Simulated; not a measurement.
Equation of state of ThP

```
Th P
1.0
     0.00000    2.91350    2.91350
     2.91350    0.00000    2.91350
     2.91350    2.91350    0.00000
Th P
1 1
Cartesian
  0.0000 0.0000 0.0000
  2.9135 2.9135 2.9135
```

The cell is COD entry 2300553, as deposited and not checked against the literature; nothing was relaxed.

No spin–orbit coupling, which matters for the heavy atoms here.

Methods: DFT, PBE, all-electron LAPW, scalar-relativistic; DFT, PBE, PAW with the program's default frozen-core files, scalar-relativistic.

For LAPW: a Γ-centred 12×12×12 k mesh, Fermi–Dirac smearing of 0.03 eV, basis error target 0.25 meV/atom, no spin polarisation. PAW takes a cutoff of 420 eV at this cell. The runs share mesh, smearing and spin set-up. Plane-wave (PAW) pressures include the program's estimate of the Pulay term.

The cell above is scaled evenly, with fractional coordinates and shape held.

| V/V(cell) | V (Å³/atom) | P, LAPW (GPa) | P, PAW (GPa) | free energy over the lowest listed, PAW (meV/atom) |
| --- | --- | --- | --- | --- |
| 0.9500 | 23.495 | 8.65 | 8.60 | 40.1 |
| 0.9750 | 24.113 | 5.00 | 4.96 | 14.0 |
| 1.0000 | 24.731 | 1.80 | 1.75 | 1.2 |
| 1.0250 | 25.349 | -1.01 | -1.06 | 0.0 |
| 1.0500 | 25.968 | -3.48 | -3.53 | 9.0 |

(1) What do Birch–Murnaghan fits to the pressures give?

Results:

(1) LAPW: V0 = 25.12 Å³/atom, B0 = 112 GPa, B0′ = 4.2; PAW: V0 = 25.11 Å³/atom, B0 = 113 GPa, B0′ = 4.2.

Time and hardware: 10 timed runs behind this (inputs of 2 atoms) took 4.1 to 47 s of wall time each (median 27 s), on one thread of Intel Xeon Platinum 8488C (Sapphire Rapids), where recorded. Some hosts were shared, so the times are rough. The program was a development build.
